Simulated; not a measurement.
# NiCl2: levels along high-symmetry lines

```
Ni Cl
1.0
     1.74150    1.00546    5.80000
    -1.74150    1.00546    5.80000
     0.00000   -2.01091    5.80000
Ni Cl
1 2
Direct
  0.00000 0.00000 0.00000
  0.25510 0.25510 0.25510
  0.74490 0.74490 0.74490
```

Atoms are numbered in the order listed.

The cell is COD entry 2310380, as deposited and not checked against the literature; nothing was relaxed.

Semilocal functionals without U often leave such compounds metallic or with too small a gap, and the real magnetic order may differ.

Other magnetic orders may lie lower; this is the state that the run reached.

These are results of DFT, PBE, all-electron LAPW, scalar-relativistic, not measurements.

Settings: a Γ-centred 12×12×12 k mesh, Fermi–Dirac smearing of 0.08 eV, basis error target 0.5 meV/atom, spin-polarised from start moments Ni1 1.5 μB, ending with a cell moment of 2.00 μB.

Points in fractions of the reciprocal vectors of this cell: Γ (0, 0, 0), T (0.5, 0.5, 0.5), H2 (0.813, 0.187, 0.5), H0 (0.5, -0.187, 0.187), L (0.5, 0, 0), S0 (0.343, -0.343, 0), S2 (0.657, 0, 0.343), F (0.5, 0, 0.5). The path joins them by straight lines in the order Γ–T–H2–H0–L–Γ–S0–S2–F; legs that retrace an earlier one aren't tabulated. Energies are in eV from the top of the valence band.

Problem. List the spin-up levels at S2 between -8 and 6 eV.

Solution. -4.75, -4.36, -4.29, -3.63, -3.42, -3.07, -1.49, -1.23, -1.22, -0.62, -0.54.

Problem. List the spin-down levels at T between -8 and 6 eV.

Solution. -4.13, -2.68 (×2), -2.39, -1.25 (×2), -0.75 (×2), -0.48, 1.60 (×2).

Problem. List the spin-up levels at S0 between -8 and 6 eV.

Solution. -4.75, -4.36, -4.29, -3.63, -3.42, -3.07, -1.49, -1.23, -1.22, -0.62, -0.54.

Problem. What is the band gap?

Solution. 1.12 eV.

Timing: the run behind this (3 atoms in its input) needed 2.6 min of wall time on one thread (processor not recorded). The program was a development build.
